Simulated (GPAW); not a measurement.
Runs of GPAW 26.7.0 on SiC. Symmetry: P6_3mc, No. 186, hexagonal system. Conventional cell: a = 3.076 Å, b = 3.076 Å, c = 10.071 Å, α = 90.00°, β = 90.00°, γ = 120.00°. Si (site symmetry 3m) is surrounded by 4 C at 1.88 to 1.89 Å. Si (site symmetry 3m) has 4 C at 1.88 to 1.89 Å as nearest neighbours. C (site symmetry 3m) has 4 Si at 1.88 to 1.89 Å as nearest neighbours. C (site symmetry 3m) has 4 Si at 1.88 to 1.89 Å as nearest neighbours. The cell is a database's computed one.

| task | level | potentials or basis | cell | eigensolver | optimizer | fmax | max steps | band path | gap on the mesh (eV) | pressure (GPa) | relaxed volume (Å³/atom) | largest force (eV/Å) |
| --- | --- | --- | --- | --- | --- | --- | --- | --- | --- | --- | --- | --- |
| relaxation of cell and atoms | BLYP | PAW data sets generated in the run's folder for this functional, pw | relaxed | davidson | FIRE | 0.02 eV/Å | 40 | - | 2.51 | -0.2 | 10.78 | - |
| relaxation of cell and atoms | PBEsol | PAW data sets generated in the run's folder for this functional, pw | relaxed | - | BFGS | 0.02 eV/Å | 40 | - | 2.11 | 0.0 | 10.39 | 0.01 |
| band structure | PBEint | PAW data sets generated in the run's folder for this functional, pw | as given | - | - | - | - | GMKGALHA,LM,KH | (b) | 3.3 | - | 0.01 |
| relaxation of cell and atoms | BLYP+D3 | PAW data sets generated in the run's folder for this functional, pw | relaxed | davidson | LBFGS | 0.02 eV/Å | 40 | - | (a) | 0.0 | 10.59 | 0.01 |

Alike in all rows: no spin polarisation; k mesh 6 × 6 × 2; cutoff (eV) 800; smearing fermi-dirac 0.05 eV; the mesh is coarse, so values aren't converged.

Q: Fill in the values left out.

A: (a) 2.52; (b) 2.09.

Caveats: the real-space grid changes only in steps as the cell moves (some runs).

A k mesh can miss the band edges.

Runs at the PBE level aren't shown here.

Wall times with 8 atoms in the input: PBEsol cell relaxation, 3.5 min; PBEint band structure, 3.9 min; BLYP+D3 cell relaxation, 4.3 min; BLYP cell relaxation, 11 min. They ran on one thread of various Arm Neoverse processors. This isn't a like-for-like benchmark. The hosts were shared with other jobs.
